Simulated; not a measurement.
The system is BaHg.

```
Hg Ba
1.0
     4.17876    0.00000    0.00000
     0.00000    4.17876    0.00000
     0.00000    0.00000    4.17876
Hg Ba
1 1
Direct
  0.50000 0.50000 0.50000
  0.00000 0.00000 0.00000
```

The cell comes from a database or a generator and needn't be the stable form of this composition.

```yaml
Program: an electronic-structure code
Task: single point
Functional: PBE
Potentials_or_basis: built-in PAW
Cutoff: "420 eV (not typed: the program's choice for these potentials)"
k_mesh: 7 × 7 × 7
Occupations: fermi-dirac, width 0.05 eV
Spin: no spin polarisation
```

On this cell: pressure 0.5 GPa; largest force zero by symmetry; band gap on the k mesh none (metal or under the smearing width).

The same run follows on a disturbed copy (atoms moved at random, drawn with an rms of 0.05 Å):

```
Hg Ba
1.0
     4.17876    0.00000    0.00000
     0.00000    4.17876    0.00000
     0.00000    0.00000    4.17876
Hg Ba
1 1
Direct
  0.50284 0.50147 0.49730
  0.01008 0.99186 0.99533
```

What does the disturbed cell give?

The energy (extrapolated to zero smearing) moves by +0.9 meV/atom; pressure 0.5 GPa; largest force 0.074 eV/Å; band gap on the k mesh none (metal or under the smearing width).

Forces on the atoms (eV/Å):
```
Hg   0.044 -0.058 -0.012
Ba  -0.044  0.058  0.012
```

Time and hardware: of two timed runs behind this (PBE single point; inputs of 2 atoms), the shorter took 0.98 s of wall time and the longer 9.1 s, on 2 threads of AMD EPYC 7R43 (Zen 3). Launch command: `dft run input.yaml --threads 2 --pin off --max-ram 5120MiB --backend cpu --events-out ev --progress --plain --runs-dir out`. The hosts were shared with other jobs. The program was a development build.
